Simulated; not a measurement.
Two inputs for MgH8C2S2N2O4

Cell: a COD entry, ions relaxed with PBE at fixed cell.

```cif
data_MgH8C2S2N2O4
_symmetry_space_group_name_H-M 'P2_1/c'
_symmetry_Int_Tables_number 14
_cell_length_a 7.8690
_cell_length_b 9.0300
_cell_length_c 7.4880
_cell_angle_alpha 90.000
_cell_angle_beta 113.630
_cell_angle_gamma 90.000
loop_
_atom_site_label
_atom_site_type_symbol
_atom_site_symmetry_multiplicity
_atom_site_Wyckoff_symbol
_atom_site_fract_x
_atom_site_fract_y
_atom_site_fract_z
Mg Mg 2 a 0.0000 0.0000 0.0000
H3 H 4 e 0.2509 0.9428 0.8409
H7 H 4 e 0.8699 0.1959 0.6803
H11 H 4 e 0.7886 0.0381 0.6113
H15 H 4 e 0.3241 0.8792 0.0503
C C 4 e 0.7283 0.7102 0.8600
S S 4 e 0.5975 0.5614 0.8122
N N 4 e 0.8225 0.8165 0.8982
O31 O 4 e 0.2094 0.8858 0.9299
O35 O 4 e 0.8832 0.0913 0.7208
```

One atom of each set is listed.

Reference run. Level of theory: DFT, PBE, plane waves and PAW, scalar-relativistic, 420 eV cutoff, Γ-centred 3×2×3 k-points, Fermi–Dirac smearing 0.02 eV.

**Question.** The input is changed as follows: `kpoints.mp_grid.grid`: [3, 2, 3] → [1, 1, 1]. What happens to V_zz (10²¹ V/m²) and η?

**Answer.** 

| site | V_zz reference | η reference | V_zz changed | η changed |
| --- | --- | --- | --- | --- |
| Mg | -1.21 | 0.91 | -1.20 | 0.95 |
| H3 | 3.24 | 0.11 | 3.24 | 0.11 |
| H7 | 3.46 | 0.14 | 3.46 | 0.14 |
| H11 | 3.62 | 0.14 | 3.62 | 0.14 |
| H15 | 3.44 | 0.10 | 3.44 | 0.10 |
| C | -2.93 | 0.04 | -2.90 | 0.05 |
| S | 21.7 | 0.08 | 21.8 | 0.08 |
| N | -3.68 | 0.13 | -3.68 | 0.20 |
| O31 | -12.84 | 0.78 | -12.82 | 0.79 |
| O35 | -14.90 | 0.67 | -15.04 | 0.67 |

The largest change of V_zz is on O35, from -14.90 to -15.04. In per cent, |V_zz| changes by 0 on Mg, 0 on H, -1 on C, +1 on S, 0 on N, 0 to +1 on O (all sites that start above 0.5). In the changed run the k-mesh is coarser than the standard one, yet the gradients stay close to the reference.

On the reference run: The lattice is static: at room temperature water may turn and average the couplings of its hydrogen.

Run times: of two timed runs behind this (inputs of 38 atoms), the shorter needed 7.6 s of wall time and the longer 5 min, on one thread of Intel Xeon Platinum 8488C (Sapphire Rapids). Launch command: `dft run input.yaml --threads 1 --pin off --max-ram 3072MiB --backend cpu --events-out ev --progress --plain --runs-dir out`. The hosts were shared with other jobs. The program was a development build.
